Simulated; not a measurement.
Crystal: BaMn2Sb2.

```
Ba Sb Mn
1.0
    -2.26515    2.26515    6.47191
     2.26515   -2.26515    6.47191
     2.26515    2.26515   -6.47191
Ba Sb Mn
1 2 2
Cartesian
  0.0000 0.0000 0.0000
  0.0000 0.0000 4.7085
  0.0000 0.0000 8.2353
  2.2652 0.0000 3.2360
  0.0000 2.2652 3.2360
```

The cell is a database's computed one.

Program: an electronic-structure code. Alike in all runs: task single point; level PBE; potentials or basis built-in PAW; cell as given; cutoff (eV) 420; smearing fermi-dirac 0.05 eV. Hardware: 2 threads of Arm Neoverse V2 (shared host).

Problem. Order these runs on this cell by their wall time, lowest first.
A. spin off; k mesh 8 × 8 × 8
B. spin collinear, antiferromagnetic start; k mesh 8 × 8 × 8
C. spin non-collinear, random start; k mesh 6 × 6 × 6

Solution. A (10 s), B (58 s), C (160 s).

Caveats: the starting moments weren't kept (some runs).
